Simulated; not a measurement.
## InCu$_{2}$ as a strained film

Theory: DFT PBEsol, scalar-relativistic, plane waves, PAW. (420 eV cutoff, 12×12×8 k-mesh, Gaussian smearing of 0.10 eV, no spin polarisation)

The relaxed crystal:

```yaml
crystal:
  lattice:
    - [4.39341, 0.00000, 0.00000]
    - [-2.19670, 3.80480, 0.00000]
    - [0.00000, 0.00000, 5.25669]
  atoms:
    - { symbol: In, position: [0.33333, 0.66667, 0.75000] }
    - { symbol: In, position: [0.66667, 0.33333, 0.25000] }
    - { symbol: Cu, position: [0.33333, 0.66667, 0.25000] }
    - { symbol: Cu, position: [0.66667, 0.33333, 0.75000] }
    - { symbol: Cu, position: [0.00000, 0.00000, 0.00000] }
    - { symbol: Cu, position: [0.00000, 0.00000, 0.50000] }
```

The a-b plane is strained alike in both directions, as on a substrate, while c and the atoms relax within the symmetry that the strain leaves. Stress is positive in compression; energies are free energies at the smearing used, per atom. In a metal the modulus and the response of c depend on the k mesh and the smearing, and in simple metals such as Al they can be off by tens of per cent.

```csv
strain (%),c (Å),σ in plane (GPa),ΔE (meV/atom)
-4.5,5.3908,16.09,58.18
-3.0,5.3523,9.39,24.07
-1.5,5.3011,4.31,5.97
+0.0,5.2567,-0.04,0.00
+1.5,5.2348,-4.22,6.03
+3.0,5.2177,-7.74,22.86
+4.5,5.2030,-10.61,48.88
```

Q: Get the biaxial modulus twice, from the stresses and from the energies of the innermost pair.

A: From stress: M = −Δσ/Δε = (4.31 − (-4.22)) / 0.030 = 285 GPa. Two in-plane directions each store σε/2, so the energy density is Mε²: M = (mean ΔE)/(V ε²) = 6.00 meV / (14.645 Å³ × 0.015²) × 0.16022 GPa Å³/meV = 292 GPa. The two differ by 3 %: energies of a few meV carry noise.

Q: How well does Mε², with M from the stresses, predict the outermost points?

A: 52.7 meV predicted against 58.2 computed at -4.5 %; 52.7 meV predicted against 48.9 computed at +4.5 %. Compression costs more than stretching, the usual sign of bonds that stiffen as they shorten.

Q: How does c respond, and up to what thickness can a film with 1 % or 2 % misfit stay coherent on a thick substrate?

A: c answers with ε_c = −0.42 ε. In an isotropic solid that ratio is 2ν/(1 − ν), so ν = r/(2 + r) = 0.17. A film of thickness h stores Mε²h per area, 28.5 mJ/m² per nm at 1 %. The Matthews–Blakeslee balance for pure edge misfit dislocations, h = b/(8πf(1 + ν)) × (ln(h/b) + 1), with b taken as the in-plane vector a = 4.39 Å, solved by iteration, gives 5.2 nm at f = 1 % and 1.8 nm at 2 %. This is an isotropic estimate in which the moduli cancel; the real Burgers vector, glide system, anisotropy and slow kinetics can shift it by a factor of a few, mostly upward.

Wall time of the runs with 6 atoms in the input, where recorded: PBEsol single point, 26 s on one thread of Arm Neoverse V2; PBEsol cell relaxation (6 runs), 1.9 to 3.4 min each on one thread of Arm Neoverse V1. Launch command: `dft run input.yaml --threads 1 --pin off --max-ram 2560MiB --backend cpu --events-out ev --progress --plain --runs-dir out`. Each time covers all that its run computed. The hosts were shared with other jobs. The program was a development build.
